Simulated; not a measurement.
Geometry optimisation: input, command and trajectory.

```yaml
crystal:
  lattice:
    - [0.0, 0.0, -6.3938254255]
    - [-3.881097461, -6.7222579915, 0.0]
    - [-3.881097461, 6.7222579915, 0.0]
  atoms:
    - { symbol: Ga, position: [0.5000496602, 0.1666666667, 0.3333333333] }
    - { symbol: Ga, position: [0.5000496602, 0.6666666667, 0.8333333333] }
    - { symbol: Ga, position: [0.5000496602, 0.6666666667, 0.3333333333] }
    - { symbol: Ga, position: [4.96602e-05, 0.3333333333, 0.1666666667] }
    - { symbol: Ga, position: [4.96602e-05, 0.3333333333, 0.6666666667] }
    - { symbol: Ga, position: [4.96602e-05, 0.8333333333, 0.1666666667] }
    - { symbol: Ga, position: [4.96602e-05, 0.8333333333, 0.6666666667] }
    - { symbol: P, position: [0.1259503398, 0.1666666667, 0.8333333333], spin: 0.25 }
    - { symbol: P, position: [0.1259503398, 0.1666666667, 0.3333333333] }
    - { symbol: P, position: [0.1259503398, 0.6666666667, 0.8333333333] }
    - { symbol: P, position: [0.1259503398, 0.6666666667, 0.3333333333] }
    - { symbol: P, position: [0.6259503398, 0.3333333333, 0.1666666667], spin: 0.25 }
    - { symbol: P, position: [0.6259503398, 0.3333333333, 0.6666666667], spin: 0.25 }
    - { symbol: P, position: [0.6259503398, 0.8333333333, 0.1666666667] }
    - { symbol: P, position: [0.6259503398, 0.8333333333, 0.6666666667], spin: 0.25 }
  host:
    lattice:
      - [3.881097461, 0.0, 0.0]
      - [-1.9405487305, 3.3611289958, 0.0]
      - [0.0, 0.0, 6.3938254255]
    atoms:
      - { symbol: Ga, position: [0.6666666667, 0.3333333333, 0.4999503398] }
      - { symbol: Ga, position: [0.3333333333, 0.6666666667, -4.96602e-05] }
      - { symbol: P, position: [0.6666666667, 0.3333333333, 0.8740496602] }
      - { symbol: P, position: [0.3333333333, 0.6666666667, 0.3740496602] }
basis:
  ecutwfc: 420
  xc_grid: 2
kpoints:
  mp_grid: { grid: [3, 3, 3], shift: [0.0, 0.0, 0.0] }
hamiltonian:
  xc: pbe
scf:
  occupations: { method: gaussian, width: 0.01 }
output:
  forces: true
  stress: false
  eigenvalues: true
  populations: true
  charged_corrections:
    defect_position: [0.50004966, 0.16666667, 0.83333333]
    epsilon: [[12.1749, 0.0, 0.0], [0.0, 12.1749, 0.0], [0.0, 0.0, 12.9625]]
  write_density: true
  write_potential: true
  elf: true
  volumetric_format: npy
magnetization:
  spin_polarized: true
relax:
  adjacent_minimum: "off"
  f_tol: 0.025
  max_steps: 45
```

```bash
dft run input.yaml --threads 4 --pin off --max-ram 10240MiB --backend cpu --events-out ev --progress --plain --runs-dir out
```

These are results of an electronic-structure code, DFT PBE, scalar-relativistic, plane waves, PAW, not measurements.

The cell holds a point defect: Ga vacancy (site b), neutral.

Of 5 frames 5 are shown, positions in Å and forces in eV/Å; the SCF threshold varies from step to step. The mark taken_back stands on steps that the optimiser undid.

```xyz
15
Lattice="0.0000 0.0000 -6.3938 -3.8811 -6.7223 0.0000 -3.8811 6.7223 0.0000" Properties=species:S:1:pos:R:3:forces:R:3 pbc="T T T" step=1 free_energy_over_end_meV_per_atom=0.54
Ga   -1.9405    1.1204   -3.1972    0.0024    0.0014   -0.0326
Ga   -5.8216    1.1204   -3.1972   -0.0024    0.0014   -0.0326
Ga   -3.8811   -2.2408   -3.1972    0.0000   -0.0028   -0.0326
Ga   -1.9405   -1.1204   -0.0003    0.0262   -0.0151    0.1152
Ga   -3.8811    2.2408   -0.0003    0.0000    0.0303    0.1152
Ga   -3.8811   -4.4815   -0.0003    0.0000    0.0000   -0.0663
Ga   -5.8216   -1.1204   -0.0003   -0.0262   -0.0151    0.1152
P    -3.8811    4.4815   -0.8053    0.0000    0.0000   -0.0620
P    -1.9405    1.1204   -0.8053    0.0476    0.0275   -0.0142
P    -5.8216    1.1204   -0.8053   -0.0476    0.0275   -0.0142
P    -3.8811   -2.2408   -0.8053    0.0000   -0.0549   -0.0142
P    -1.9405   -1.1204   -4.0022    0.0464   -0.0268   -0.0330
P    -3.8811    2.2408   -4.0022    0.0000    0.0536   -0.0330
P    -3.8811   -4.4815   -4.0022    0.0000    0.0000    0.0217
P    -5.8216   -1.1204   -4.0022   -0.0464   -0.0268   -0.0330
15
Lattice="0.0000 0.0000 -6.3938 -3.8811 -6.7223 0.0000 -3.8811 6.7223 0.0000" Properties=species:S:1:pos:R:3:forces:R:3 pbc="T T T" step=2 free_energy_over_end_meV_per_atom=0.20
Ga   -1.9408    1.1202   -3.2027   -0.0058   -0.0033   -0.0247
Ga   -5.8214    1.1202   -3.2027    0.0058   -0.0033   -0.0247
Ga   -3.8811   -2.2405   -3.2027    0.0000    0.0067   -0.0247
Ga   -1.9375   -1.1221    0.0093    0.0032   -0.0019    0.0451
Ga   -3.8811    2.2443    0.0093    0.0000    0.0037    0.0451
Ga   -3.8811   -4.4815   -0.0098    0.0000    0.0000   -0.0448
Ga   -5.8247   -1.1221    0.0093   -0.0032   -0.0019    0.0451
P    -3.8811    4.4815   -0.8114    0.0000    0.0000   -0.0351
P    -1.9411    1.1201   -0.8077    0.0224    0.0129    0.0102
P    -5.8211    1.1201   -0.8077   -0.0224    0.0129    0.0102
P    -3.8811   -2.2401   -0.8077    0.0000   -0.0259    0.0102
P    -1.9292   -1.1269   -3.9968    0.0323   -0.0187   -0.0136
P    -3.8811    2.2539   -3.9968    0.0000    0.0373   -0.0136
P    -3.8811   -4.4815   -4.0085    0.0000    0.0000    0.0287
P    -5.8330   -1.1269   -3.9968   -0.0323   -0.0187   -0.0136
15
Lattice="0.0000 0.0000 -6.3938 -3.8811 -6.7223 0.0000 -3.8811 6.7223 0.0000" Properties=species:S:1:pos:R:3:forces:R:3 pbc="T T T" step=3 free_energy_over_end_meV_per_atom=0.05
Ga   -1.9461    1.1172   -3.2101   -0.0057   -0.0033   -0.0284
Ga   -5.8161    1.1172   -3.2101    0.0057   -0.0033   -0.0284
Ga   -3.8811   -2.2343   -3.2101    0.0000    0.0066   -0.0284
Ga   -1.9344   -1.1239    0.0171   -0.0023    0.0013   -0.0394
Ga   -3.8811    2.2478    0.0171    0.0000   -0.0027   -0.0394
Ga   -3.8811   -4.4815   -0.0153    0.0000    0.0000    0.0064
Ga   -5.8277   -1.1239    0.0171    0.0023    0.0013   -0.0394
P    -3.8811    4.4815   -0.8244    0.0000    0.0000    0.0159
P    -1.9404    1.1204   -0.8076   -0.0224   -0.0129    0.0196
P    -5.8218    1.1204   -0.8076    0.0224   -0.0129    0.0196
P    -3.8811   -2.2409   -0.8076    0.0000    0.0258    0.0196
P    -1.9085   -1.1389   -3.9921    0.0072   -0.0042    0.0434
P    -3.8811    2.2778   -3.9921    0.0000    0.0083    0.0434
P    -3.8811   -4.4815   -4.0053    0.0000    0.0000   -0.0078
P    -5.8537   -1.1389   -3.9921   -0.0072   -0.0042    0.0434
15
Lattice="0.0000 0.0000 -6.3938 -3.8811 -6.7223 0.0000 -3.8811 6.7223 0.0000" Properties=species:S:1:pos:R:3:forces:R:3 pbc="T T T" step=4 free_energy_over_end_meV_per_atom=0.08 taken_back
Ga   -1.9482    1.1160   -3.2196   -0.0004   -0.0002    0.0180
Ga   -5.8140    1.1160   -3.2196    0.0004   -0.0002    0.0180
Ga   -3.8811   -2.2319   -3.2196    0.0000    0.0004    0.0180
Ga   -1.9346   -1.1238    0.0233   -0.0047    0.0027   -0.0281
Ga   -3.8811    2.2476    0.0233    0.0000   -0.0054   -0.0281
Ga   -3.8811   -4.4815   -0.0276    0.0000    0.0000    0.0344
Ga   -5.8276   -1.1238    0.0233    0.0047    0.0027   -0.0281
P    -3.8811    4.4815   -0.8186    0.0000    0.0000    0.0133
P    -1.9447    1.1180   -0.8099    0.0085    0.0049    0.0044
P    -5.8175    1.1180   -0.8099   -0.0085    0.0049    0.0044
P    -3.8811   -2.2359   -0.8099    0.0000   -0.0098    0.0044
P    -1.8916   -1.1486   -3.9815   -0.0230    0.0133   -0.0110
P    -3.8811    2.2973   -3.9815    0.0000   -0.0265   -0.0110
P    -3.8811   -4.4815   -4.0135    0.0000    0.0000    0.0025
P    -5.8706   -1.1486   -3.9815    0.0230    0.0133   -0.0110
15
Lattice="0.0000 0.0000 -6.3938 -3.8811 -6.7223 0.0000 -3.8811 6.7223 0.0000" Properties=species:S:1:pos:R:3:forces:R:3 pbc="T T T" step=5 free_energy_over_end_meV_per_atom=0.00
Ga   -1.9472    1.1166   -3.2142   -0.0031   -0.0018   -0.0024
Ga   -5.8150    1.1166   -3.2142    0.0031   -0.0018   -0.0024
Ga   -3.8811   -2.2331   -3.2142    0.0000    0.0036   -0.0024
Ga   -1.9350   -1.1236    0.0174   -0.0024    0.0014   -0.0125
Ga   -3.8811    2.2472    0.0174    0.0000   -0.0028   -0.0125
Ga   -3.8811   -4.4815   -0.0177    0.0000    0.0000    0.0052
Ga   -5.8272   -1.1236    0.0174    0.0024    0.0014   -0.0125
P    -3.8811    4.4815   -0.8201    0.0000    0.0000    0.0048
P    -1.9421    1.1195   -0.8081   -0.0035   -0.0020    0.0049
P    -5.8201    1.1195   -0.8081    0.0035   -0.0020    0.0049
P    -3.8811   -2.2390   -0.8081    0.0000    0.0040    0.0049
P    -1.9025   -1.1424   -3.9876   -0.0004    0.0002    0.0070
P    -3.8811    2.2847   -3.9876    0.0000   -0.0004    0.0070
P    -3.8811   -4.4815   -4.0076    0.0000    0.0000   -0.0011
P    -5.8597   -1.1424   -3.9876    0.0004    0.0002    0.0070
```

Time: 2.5 min on 4 threads of Intel(R) Xeon(R) Processor @ 2.50GHz (Skylake/Cascade Lake), on a shared host, peak memory 1.1 GiB.